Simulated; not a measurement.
Relax this structure to zero stress and force, keeping its symmetry:

```cif
data_structure
_symmetry_space_group_name_H-M 'R3m:H'
_symmetry_Int_Tables_number 160
_cell_length_a 4.2040
_cell_length_b 4.2040
_cell_length_c 26.7280
_cell_angle_alpha 90.000
_cell_angle_beta 90.000
_cell_angle_gamma 120.000
_cell_volume 409.09
loop_
_atom_site_label
_atom_site_type_symbol
_atom_site_symmetry_multiplicity
_atom_site_Wyckoff_symbol
_atom_site_fract_x
_atom_site_fract_y
_atom_site_fract_z
_atom_site_occupancy
Sr1 Sr 3 a 0.00000 0.00000 0.20820 1
Sn1 Sn 3 a 0.00000 0.00000 0.00000 1
Sn2 Sn 3 a 0.33333 0.66667 0.08357 1
As1 As 3 a 0.33333 0.66667 0.28187 1
As2 As 3 a 0.66667 0.33333 0.13333 1
```

These are results of DFT PBEsol, scalar-relativistic, plane waves, PAW, not measurements.

Plane waves to 420 eV, a k mesh through Γ of 12×12×12 on the computed 5-atom cell and Gaussian smearing (0.01 eV); no spin polarisation.

**Question.** What does it relax to?

**Answer.** The volume decreases by 0.16 Å³/atom to 27.11 Å³/atom, and the energy falls by 1.3 meV/atom. Final structure:
```yaml
crystal:
  lattice:
    - [2.10691, 1.21642, 8.81592]
    - [-2.10691, 1.21642, 8.81592]
    - [0.00000, -2.43284, 8.81592]
  atoms:
    - { symbol: Sr, position: [0.79195, 0.79195, 0.79195] }
    - { symbol: Sn, position: [0.00042, 0.00042, 0.00042] }
    - { symbol: Sn, position: [0.58346, 0.58346, 0.58346] }
    - { symbol: As, position: [0.38496, 0.38496, 0.38496] }
    - { symbol: As, position: [0.19890, 0.19890, 0.19890] }
```

A run of the PBEsol cell relaxation behind this (5 atoms in its input) took 9.7 min of wall time on one thread of Arm Neoverse V1, with a peak memory of 0.94 GiB. The command was `dft run input.yaml --threads 1 --pin off --max-ram 2560MiB --backend cpu --events-out ev --progress --plain --runs-dir out`. The host was shared, and the program was a development build.
